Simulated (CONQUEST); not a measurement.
**GeSe under changes of volume**

One of the cells (22.151 Å³/atom); the others are scaled copies at fixed shape and fractional positions:

```
Se Ge
1.0
     3.97175    0.00000    0.00000
     0.00000    3.97175    0.00000
     0.00000    0.00000    5.61691
Se Ge
2 2
Direct
  0.00000 0.00000 0.50000
  0.50000 0.50000 0.00000
  0.00000 0.00000 0.00000
  0.50000 0.50000 0.50000
```

Measurements of this composition are mostly on another form, of space group No. 62.

```yaml
Program: CONQUEST 1.3
Functional: PBE
Potentials_or_basis: PseudoDojo NC PBE, DZP, grid of 40 × 40 × 60 points
k_mesh: 7 × 7 × 5
Occupations: fermi-dirac, width 0.05 eV
Spin: no spin polarisation
```

```csv
volume (Å³/atom),energy over the lowest point (meV/atom),pressure (GPa)
20.822,48.44,7.3
21.265,30.25,5.8
21.708,16.42,4.1
22.151,7.42,2.4
22.594,?,?
23.037,0.00,0.3
23.481,0.69,-0.9
```

What does the run at 22.594 Å³/atom give?

Energy over the lowest point 2.19 meV/atom; pressure 1.3 GPa.

Worked out: A Birch-Murnaghan fit of order 3 (a polynomial in V^(-2/3)) to the other rows has its minimum at 23.13 Å³/atom with B0 = V·E''(V) = 53 GPa and B' = 6.1. It gives 2.02 meV/atom at 22.594 Å³/atom, against the run's 2.19, and -dE/dV = 1.3 GPa, against 1.3.

Energies are extrapolated to zero smearing.

Caveats: the basis of atomic orbitals isn't converged, which shifts pressures, moduli and gaps; the run breaks the cell's symmetry a little (some runs).

Timing: 7 timed runs behind this (PBE equation of state) took 42 to 47 s of wall time each (median 44 s), on one thread of Intel Xeon 6975P-C (Granite Rapids). Launch command: `Conquest`. The hosts were shared with other jobs, which can slow a run.
